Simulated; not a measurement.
Input and command of a plane-wave DFT calculation:

```yaml
crystal:
  lattice:
    - [1.9749999253, 1.1402667385, 6.22333]
    - [-1.9749999253, 1.1402667385, 6.22333]
    - [0.0, -2.2805334771, 6.22333]
  atoms:
    - { symbol: Cd, position: [0.0, 0.0, 0.0] }
    - { symbol: Br, position: [0.1940108974, 0.295276724, 0.2446438107] }
    - { symbol: Br, position: [0.75, 0.75, 0.75] }
basis:
  ecutwfc: 420
kpoints:
  mp_grid: { grid: [6, 6, 6] }
hamiltonian:
  xc: pbesol
scf:
  occupations: { method: gaussian, width: 0.05 }
output:
  forces: true
  stress: true
  eigenvalues: true
```

```bash
dft run input.yaml --threads 1 --pin off --max-ram 2560MiB --backend cpu --events-out ev --progress --plain --runs-dir out
```

Processor: Arm Neoverse V1, 1 thread, on a host shared with other jobs.

Q: How long does it run, and how much memory does it take?

A: About 17 s on 1 thread of Arm Neoverse V1 (shared host), peak memory 0.45 GiB. It solves 21 bands at 112 k points (the mesh reduced by symmetry) with about 1671 plane waves, in 6 SCF iterations.
